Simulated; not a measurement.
# Pressure against volume: P

```
P
1.0
     1.72573    0.99635    3.12968
    -1.72573    0.99635    3.12968
     0.00000   -1.99270    3.12968
P
2
Direct
  0.22708 0.22708 0.22708
  0.77292 0.77292 0.77292
```

Structure from Materials Project entry mp-130 (possibly hypothetical), not relaxed further.

Methods: DFT, r2SCAN, all-electron LAPW, scalar-relativistic; DFT, r2SCAN, PAW with the program's default frozen-core files, scalar-relativistic.

For LAPW: a Γ-centred 14×14×14 k mesh, Fermi–Dirac smearing of 0.05 eV, basis error target 0.25 meV/atom, no spin polarisation. PAW takes a cutoff of 500 eV at this cell (files made with PBE, cores remade for this functional). The runs share mesh, smearing and spin set-up. Plane-wave (PAW) pressures include the program's estimate of the Pulay term.

The cell above is scaled evenly, with fractional coordinates and shape held.

| V/V(cell) | V (Å³/atom) | P, LAPW (GPa) | P, PAW (GPa) | free energy over the lowest listed, PAW (meV/atom) |
| --- | --- | --- | --- | --- |
| 0.9500 | 15.337 | ? | ? | ? |
| 0.9750 | 15.740 | 3.22 | 3.20 | 4.8 |
| 1.0000 | 16.144 | 0.62 | 0.61 | 0.0 |
| 1.0250 | 16.547 | -1.68 | -1.69 | 1.4 |
| 1.0500 | 16.951 | -3.65 | -3.66 | 8.2 |

(1) Fill in the row V/V(cell) = 0.9500.

(2) What do Birch–Murnaghan fits to the pressures give?

## Answers

(1) P, LAPW (GPa) = 6.01, P, PAW (GPa) = 5.98, free energy over the lowest listed, PAW (meV/atom) = 16.3.

(2) LAPW: V0 = 16.25 Å³/atom, B0 = 94 GPa, B0′ = 3.5; PAW: V0 = 16.25 Å³/atom, B0 = 94 GPa, B0′ = 3.5.

Timing: 10 timed runs behind this (inputs of 2 atoms) took 15 to 74 s of wall time each (median 39 s), on one thread (processor not recorded). The program was a development build.
